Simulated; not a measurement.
# As: the effect of functional

Crystal: As.

```
As
1.0
     1.82500   -5.50000    0.00000
     1.82500    5.50000    0.00000
     0.00000    0.00000    4.47000
As
4
Direct
  0.39000 0.61000 0.56000
  0.89000 0.11000 0.94000
  0.61000 0.39000 0.44000
  0.11000 0.89000 0.06000
```

This isn't the form of As at room conditions, which is rhombohedral.

Alike in all runs:

```yaml
Program: an electronic-structure code
Task: band structure
Potentials_or_basis: all-electron LAPW, scalar-relativistic
Cutoff: 275 eV (chosen from the basis error)
Basis_error_allowed: 0.002 eV/atom
k_mesh: 8 × 8 × 6
Occupations: fermi-dirac, width 0.05 eV
Spin: no spin polarisation
```

| functional | pressure (GPa) | largest force (eV/Å) |
| --- | --- | --- |
| PBEsol | ? | ? |
| LDA | -1.9 | 0.19 |
| r2SCAN | 1.4 | 0.38 |

Task: What does the run with functional PBEsol give?

Result: Pressure -0.3 GPa; largest force 0.11 eV/Å.

Timing: 3 timed runs behind this (inputs of 4 atoms) took 54 to 55 s of wall time each, on 2 threads of Intel Xeon Platinum 8375C (Ice Lake). The hosts were shared with other jobs. The program was a development build.
